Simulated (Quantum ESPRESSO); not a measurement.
## Ta2InS4 in Quantum ESPRESSO: the effect of smearing width

Ta2InS4, a slab with vacuum:

```
S Ta In
1.0
     3.31575    0.00000    0.00000
    -1.65788    2.87152    0.00000
     0.00000    0.00000   26.93680
S Ta In
4 2 1
Direct
  0.66667 0.33333 0.27843
  0.66667 0.33333 0.39375
  0.66667 0.33333 0.60625
  0.66667 0.33333 0.72157
  0.00000 0.00000 0.33609
  0.00000 0.00000 0.66391
  0.66667 0.33333 0.50000
```

Alike in all runs:

- Program: Quantum ESPRESSO 7.5
- Task: work function
- Functional: PBE
- Potentials or basis: PseudoDojo 0.4.1 SR PBE standard
- Cutoff: 952 eV
- Density cutoff: 3810 eV
- k mesh: 9 × 9 × 1
- Spin: no spin polarisation

```tsv
smearing width	occupations	largest force (eV/Å)
0.01	gaussian, width 0.01 eV	0.28
0.025	gaussian, width 0.025 eV	0.28
0.05	gaussian, width 0.05 eV	?
0.1	gaussian, width 0.1 eV	0.30
0.2	gaussian, width 0.2 eV	0.30
```

**Question.** What does the run with smearing width 0.05 give?

**Answer.** Largest force 0.29 eV/Å.

Worked out: A parabola through the other rows of the largest force, of slope 0.249 eV/Å per unit of smearing width there, gives 0.29 eV/Å, against the run's 0.29.

Time and hardware: 5 timed runs behind this took 2.9 to 3.3 min of wall time each (median 3 min), on 2 MPI ranks of Arm Neoverse V1. The hosts were shared, so the times are rough.
